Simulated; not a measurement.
A plane-wave DFT run (scalar-relativistic PAW potentials unless the input names others): input and command.

```yaml
crystal:
  lattice:
    - [3.6870425944, 0.0, 0.0]
    - [-1.8435212972, 3.1930725516, 0.0]
    - [0.0, 0.0, 6.3938253981]
  atoms:
    - { symbol: Ga, position: [0.6666666667, 0.3333333333, 0.4999503393] }
    - { symbol: Ga, position: [0.3333333333, 0.6666666667, 0.9999503393] }
    - { symbol: P, position: [0.6666666667, 0.3333333333, 0.8740496607] }
    - { symbol: P, position: [0.3333333333, 0.6666666667, 0.3740496607] }
kpoints:
  mp_grid: { grid: [12, 12, 4], shift: [0.5, 0.5, 0.5] }
hamiltonian:
  xc: revpbe
scf:
  occupations: { method: gaussian, width: 0.05 }
output:
  forces: true
  eigenvalues: true
  stress: true
```

```bash
dft run input.yaml --threads 2 --pin off --max-ram 5120MiB --backend cpu --events-out ev --progress --plain --runs-dir out
```

Abridged log:
```
Warning: crystal.symmetry: narrowed to the stabiliser of the k-point mesh — unitary ops 12 → 4; excluded 8 operations that carry a point of the 12×12×4 mesh (shift [0.5, 0.5, 0.5]) off the mesh (the run samples exactly the mesh kpoints.mp_grid names, as under crystal.symmetry.detect: false, and its converged state has the mesh's symmetry, not the crystal's; ε∞, the Born charges and the force constants of a linear response (`dielectric:` by the response, `phonons.method: dfpt`) are averaged over those of the crystal's operations that the state keeps within a tolerance, where `mesh_tensors`, `un ...
Basis set: ecut = 420 eV, 1485 PW (Γ), exchange–correlation on 50×50×90 points (8 copies of the dense FFT grid, shifted against one another)
Bands: 22, of which v1, the nominal top of the filled ones, is band 18 counted from 1 (17 counted from 0)
Symmetry: 4 space group operations
k-points: 84 of 576 (time reversal used)
SCF iter   1: F=—  HF=-9091.311812 eV  |F-HF|=—  |Δ(HF+E_count)|=         —  Δρ=2.67e-3  dr2=2.90e-3  ethr=1.77e-3  ⟨swp⟩=6.3  Hψ=9481  notcnv=0
SCF iter   2: F=—  HF=-9091.307403 eV  |F-HF|=—  |Δ(HF+E_count)|=   4.41e-3  Δρ=1.18e-3  dr2=8.61e-4  ethr=8.05e-6  ⟨swp⟩=2.5  Hψ=4251  notcnv=0
SCF iter   3: F=—  HF=-9091.307079 eV  |F-HF|=—  |Δ(HF+E_count)|=   3.24e-4  Δρ=6.53e-4  dr2=2.77e-4  ethr=2.39e-6  ⟨swp⟩=2.0  Hψ=2726  notcnv=0
SCF iter   4: F=—  HF=-9091.307167 eV  |F-HF|=—  |Δ(HF+E_count)|=   8.82e-5  Δρ=1.98e-4  dr2=1.61e-5  ethr=7.68e-7  ⟨swp⟩=2.0  Hψ=3095  notcnv=0
SCF iter   5: F=—  HF=-9091.307164 eV  |F-HF|=—  |Δ(HF+E_count)|=   3.25e-6  Δρ=7.18e-5  dr2=2.87e-6  ethr=4.47e-8  ⟨swp⟩=2.0  Hψ=3345  notcnv=0
SCF iter   6: F=—  HF=-9091.307169 eV  |F-HF|=—  |Δ(HF+E_count)|=   4.53e-6  Δρ=1.12e-5  dr2=1.29e-7  ethr=7.97e-9  ⟨swp⟩=3.0  Hψ=3523  notcnv=0
SCF iter   7: F=-9091.307169 eV  HF=-9091.307169 eV  |F-HF|=2.49e-8  |Δ(HF+E_count)|=   2.37e-7  Δρ=1.09e-5  dr2=3.91e-8  ethr=2.78e-10  ⟨swp⟩=7.4  Hψ=9200  notcnv=0
SCF 1 converged in 7 iterations: F = -9091.307169 eV  dr2 = 3.91e-8
SCF converged after 7 iterations
Free energy (F): -9091.307169 eV
Harris-Foulkes:  -9091.307169 eV  (|F-HF|=2.49e-8)
Internal energy: -9091.307169 eV  (E = F + TS)
E sigma→0 (E₀):  -9091.307169 eV
Fermi energy:    8.927970 eV
--- Forces (eV/Å), atoms counted from 1 ---
  atom   1  Ga     0.00001741    -0.00001005     0.59986673
  atom   2  Ga    -0.00001741     0.00001005     0.59986673
  atom   3  P      0.00002419    -0.00001397    -0.59986729
  atom   4  P     -0.00002419     0.00001397    -0.59986729
--- Stress (GPa, compression-positive) ---
       15.932519       0.000944       0.000000
        0.000944      15.933609       0.000000
        0.000000       0.000000       4.281811
  P = ⅓ Tr σ = 12.0493 GPa (120.493 kbar)
```

Apart from outputs and empty bands, the input differs from a reference run on usual settings in kpoints.mp_grid.shift: not typed → [0.5, 0.5, 0.5]; hamiltonian.xc: "pbe" → "revpbe"; basis.ecutwfc: 420 → not typed. The reference, at the same geometry (not necessarily relaxed), gave pressure 10.32 GPa, largest force 0.584 eV/Å, gap on the mesh 1.49 eV. This run converged in 7 SCF iterations (reference: 6) with a total energy on another zero, pressure 12.05 GPa, largest force 0.600 eV/Å, gap on the mesh 1.47 eV.

It took 15 s on 2 threads of Intel(R) Xeon(R) Processor @ 2.50GHz (Skylake/Cascade Lake), on a shared host, peak memory 0.41 GiB.